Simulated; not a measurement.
LaP under changes of volume

One of the cells (27.339 Å³/atom); the others are scaled copies at fixed shape and fractional positions:

```xyz
2
Lattice="0.0000 3.0125 3.0125 3.0125 0.0000 3.0125 3.0125 3.0125 0.0000" Properties=species:S:1:pos:R:3 pbc="T T T"
La    0.0000    0.0000    0.0000
P     3.0125    3.0125    3.0125
```

| Quantity | Value |
| --- | --- |
| Program | unnamed code |
| Functional | PBEsol |
| Potentials or basis | built-in PAW |
| Cutoff | 420 eV (not typed: the program's choice for these potentials) |
| k mesh | 8 × 8 × 8 |
| Occupations | fermi-dirac, width 0.05 eV |
| Spin | no spin polarisation |

| volume (Å³/atom) | energy over the lowest point (meV/atom) | pressure (GPa) |
| --- | --- | --- |
| 25.699 | ? | ? |
| 26.245 | 2.01 | 1.4 |
| 26.792 | 0.00 | -0.2 |
| 27.339 | 3.24 | -1.7 |
| 27.886 | 11.29 | -3.0 |
| 28.432 | 23.72 | -4.3 |
| 28.979 | 40.10 | -5.4 |

What does the run at 25.699 Å³/atom give?

Energy over the lowest point 9.81 meV/atom; pressure 3.2 GPa.

Worked out: A Birch-Murnaghan fit of order 3 (a polynomial in V^(-2/3)) to the other rows has its minimum at 26.72 Å³/atom with B0 = V·E''(V) = 76 GPa and B' = 3.6. It gives 9.82 meV/atom at 25.699 Å³/atom, against the run's 9.81, and -dE/dV = 3.2 GPa, against 3.2.

Energies are extrapolated to zero smearing.

Caveats: the PAW data sets come from PBE, with cores solved anew for the run's functional, which leaves a small shift of forces and pressure.

Cost: 7 timed runs behind this (PBEsol single point; inputs of 2 atoms) needed 1.1 to 1.5 s of wall time each (median 1.2 s), on one thread of Intel Xeon at 2.3 GHz. Launch command: `dft run input.yaml --threads 1 --pin off --max-ram 3584MiB --backend cpu --events-out ev --progress --plain --runs-dir out`. The hosts were shared, and the program was a development build.
